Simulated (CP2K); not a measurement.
Input of a CP2K 2026.2 run:

The input teptse_bands.inp:

```
&GLOBAL
  PROJECT teptse_bands
  RUN_TYPE ENERGY_FORCE
  PRINT_LEVEL LOW
&END GLOBAL
&FORCE_EVAL
  METHOD QS
  STRESS_TENSOR ANALYTICAL
  &DFT
    BASIS_SET_FILE_NAME BASIS_MOLOPT_UZH
    POTENTIAL_FILE_NAME GTH_POTENTIALS
    &MGRID
      CUTOFF 450
      REL_CUTOFF 60
      NGRIDS 4
    &END MGRID
    &QS
      METHOD GPW
      EPS_DEFAULT 1.0E-10
    &END QS
    &KPOINTS
      SCHEME MONKHORST-PACK 8 8 5
      GAMMA_CENTERED T
      SYMMETRY T
      SYMMETRY_BACKEND SPGLIB
    &END KPOINTS
    &SCF
      SCF_GUESS ATOMIC
      EPS_SCF 1.0E-6
      MAX_SCF 100
      ADDED_MOS 15
      CHOLESKY OFF
      EPS_EIGVAL 1.0E-7
      &DIAGONALIZATION ON
        ALGORITHM STANDARD
      &END DIAGONALIZATION
      &MIXING ON
        METHOD BROYDEN_MIXING
        ALPHA 0.4
        BETA 1.5
        NBUFFER 8
      &END MIXING
      &SMEAR ON
        METHOD FERMI_DIRAC
        ELECTRONIC_TEMPERATURE 580.23
      &END SMEAR
    &END SCF
    &XC
      &XC_FUNCTIONAL
        &LDA_X
        &END LDA_X
        &LDA_C_PW
        &END LDA_C_PW
      &END XC_FUNCTIONAL
    &END XC
    &PRINT
      &KPOINTS ON
      &END KPOINTS
      &MULLIKEN ON
      &END MULLIKEN
      &MO ON
        ENERGIES T
        OCCUPATION_NUMBERS T
        &EACH
          QS_SCF 0
        &END EACH
        ADD_LAST NUMERIC
      &END MO
      &BAND_STRUCTURE
        FILE_NAME bands.bs
        ADDED_MOS 2
        &KPOINT_SET
          UNITS B_VECTOR
          NPOINTS 8
          SPECIAL_POINT GAMMA 0.00000000 0.00000000 0.00000000
          SPECIAL_POINT M 0.50000000 0.00000000 0.00000000
          SPECIAL_POINT K 0.33333333 0.33333333 0.00000000
          SPECIAL_POINT GAMMA 0.00000000 0.00000000 0.00000000
          SPECIAL_POINT A 0.00000000 0.00000000 0.50000000
          SPECIAL_POINT L 0.50000000 0.00000000 0.50000000
          SPECIAL_POINT H 0.33333333 0.33333333 0.50000000
          SPECIAL_POINT A 0.00000000 0.00000000 0.50000000
        &END KPOINT_SET
        &KPOINT_SET
          UNITS B_VECTOR
          NPOINTS 8
          SPECIAL_POINT L 0.50000000 0.00000000 0.50000000
          SPECIAL_POINT M 0.50000000 0.00000000 0.00000000
        &END KPOINT_SET
        &KPOINT_SET
          UNITS B_VECTOR
          NPOINTS 8
          SPECIAL_POINT K 0.33333333 0.33333333 0.00000000
          SPECIAL_POINT H 0.33333333 0.33333333 0.50000000
        &END KPOINT_SET
      &END BAND_STRUCTURE
    &END PRINT
  &END DFT
  &SUBSYS
    &CELL
      A 3.9076674072 0.0000000000 0.0000000000
      B -1.9538337036 3.3841392442 0.0000000000
      C 0.0000000000 0.0000000000 5.3424144800
      PERIODIC XYZ
    &END CELL
    &COORD
      SCALED
      Pt  0.3333333333 0.6666666667 0.9924856600
      Te  0.0000000000 0.0000000000 0.2526146700
      Se  0.6666666667 0.3333333333 0.7548986700
    &END COORD
    &KIND Pt
      BASIS_SET TZVP-MOLOPT-PBE-GTH-q18
      POTENTIAL GTH-PADE-q18
    &END KIND
    &KIND Te
      BASIS_SET TZVP-MOLOPT-PBE-GTH-q6
      POTENTIAL GTH-PADE-q6
    &END KIND
    &KIND Se
      BASIS_SET TZVP-MOLOPT-PBE-GTH-q6
      POTENTIAL GTH-PADE-q6
    &END KIND
    &PRINT
      &ATOMIC_COORDINATES ON
      &END ATOMIC_COORDINATES
      &CELL ON
      &END CELL
    &END PRINT
  &END SUBSYS
  &PRINT
    &FORCES ON
    &END FORCES
    &STRESS_TENSOR ON
    &END STRESS_TENSOR
  &END PRINT
&END FORCE_EVAL
```

Potentials or basis: GTH_POTENTIALS Pt GTH-PADE-q18, Te GTH-PADE-q6, Se GTH-PADE-q6; TZVP-MOLOPT-PBE-GTH basis.

Run with:

```sh
$ OMP_NUM_THREADS=1 cp2k.psmp -i teptse_bands.inp -o teptse_bands.out
```

Task: Estimate the pressure.

Result: -7.3 GPa.

Task: What does it give for the band gap on the k mesh?

Result: None (metal or under the smearing width).

Task: Estimate the largest force.

Result: 0.293 eV/Å.

Task: What does it give for the Mulliken charges?

Result: Pt -1.35; Te +0.77; Se +0.59 e.

Stress tensor (GPa, compression positive):
```
-7.97  0.00  0.00
 0.00 -7.97  0.00
 0.00  0.00 -6.08
```

Caveat: spin-orbit coupling is left out, which moves the levels of the heavy elements; the basis of atomic orbitals isn't converged, which shifts pressures, moduli and gaps.

The LDA band structure behind this (3 atoms in its input) took 30 s of wall time on one thread of Arm Neoverse V1. The host was shared, so the time is rough.
